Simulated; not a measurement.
Space group P-3m1 (No. 164). a = 3.279 Å, b = 3.279 Å, c = 5.428 Å, α = 90.00°, β = 90.00°, γ = 120.00°
```
atom site symmetry x y z
  Li    2d       3m.  0.6667  0.3333  0.3842
  Zr    1a      -3m.  0.0000  0.0000  0.0000
   N    2d       3m.  0.6667  0.3333  0.7770
```

Equation of state of this Li₂ZrN₂ structure (not necessarily the ground state), with shape and atoms relaxed at each volume where symmetry leaves them free. Theory: DFT r2SCAN, scalar-relativistic, plane waves, PAW.

Settings: cutoff 500 eV, Γ-centred mesh 9×9×6 on the computed 5-atom cell, Gaussian smearing of 0.02 eV; no spin polarisation.

```tsv
V (Å³/atom)	E − E(largest V) (meV/atom)	P (GPa)	gap on mesh (eV)
9.501	4.26	10.02	2.18
9.804	-9.40	4.53	2.17
10.107	-13.56	0.00	2.16
10.411	-9.89	-3.73	2.15
10.714	0.00	-6.59	2.14
```

Fit a third-order Birch–Murnaghan equation to E(V).

V0 = 10.11 Å³/atom, B0 = 136 GPa, B0' = 6.0.

Cost: 5 runs of about 1.7 core-minutes in all, on AMD EPYC 9R14 (Zen 4) (shared hosts).